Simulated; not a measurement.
Crystal: CaMn2P2.

```
Mn Ca P
1.0
     3.79455    0.00000    0.00000
    -1.89728    3.28618    0.00000
     0.00000    0.00000    6.78174
Mn Ca P
2 1 2
Direct
  0.66667 0.33333 0.38335
  0.33333 0.66667 0.61665
  0.00000 0.00000 0.00000
  0.33333 0.66667 0.28199
  0.66667 0.33333 0.71801
```

The cell is a database's computed one.

| Quantity | Value |
| --- | --- |
| Program | unnamed code |
| Task | relaxation of cell and atoms |
| Functional | revPBE |
| Dispersion | D4 |
| Potentials or basis | built-in PAW |
| Cutoff | 420 eV (not typed: the program's choice for these potentials) |
| k mesh | 8 × 8 × 4 |
| Occupations | fermi-dirac, width 0.05 eV |
| Spin | collinear spin, ferromagnetic start |
| Starting moments | [4.0, 4.0, 0.0, 0.0, 0.0] μB |

At the start: volume 16.91 Å³/atom.

**Question.** Where does the relaxation end?

**Answer.** It ends after 7 steps and the volume is 16.26 Å³/atom (-3.9 %); space group P-3m1 (No. 164, to 0.05 Å); moment 3.72 μB per cell.

Step by step:
| step | energy change (eV) | largest force (eV/Å) | volume (Å³) |
| --- | --- | --- | --- |
| 1 | 0.0000 | 0.0450 | 84.57 |
| 2 | -0.0272 | 0.2147 | 81.45 |
| 3 | -0.0359 | 0.0367 | 81.33 |
| 4 | -0.0361 | 0.0063 | 81.30 |
| 5 | -0.0355 | 0.0065 | 81.30 |
| 6 | -0.0355 | 0.0005 | 81.29 |
| 7 | -0.0355 | 0.0004 | 81.29 |

Final structure:
```
Mn Ca P
1.0
     3.74168    0.00000    0.00000
    -1.87084    3.24039    0.00000
     0.00000    0.00000    6.70469
Mn Ca P
2 1 2
Direct
  0.66667 0.33333 0.38366
  0.33333 0.66667 0.61634
  0.00000 0.00000 0.00000
  0.33333 0.66667 0.28004
  0.66667 0.33333 0.71996
```

Caveat: the plane-wave basis is chosen anew once the cell has moved, so the energies of steps on either side of that aren't comparable; only a ferromagnetic start was run, and an antiferromagnetic order may lie lower in energy; the PAW data sets come from PBE, with cores solved anew for the run's functional, which leaves a small shift of forces and pressure.

Cost: the revPBE+D4 cell relaxation behind this (5 atoms in its input) needed 98 s of wall time on 2 threads of Intel Xeon at 2.5 GHz (Skylake/Cascade Lake), with a peak memory of 0.53 GiB. Command: `dft run input.yaml --threads 2 --pin off --max-ram 5632MiB --backend cpu --events-out ev --progress --plain --runs-dir out`. The host was shared with other jobs. The program was a development build.
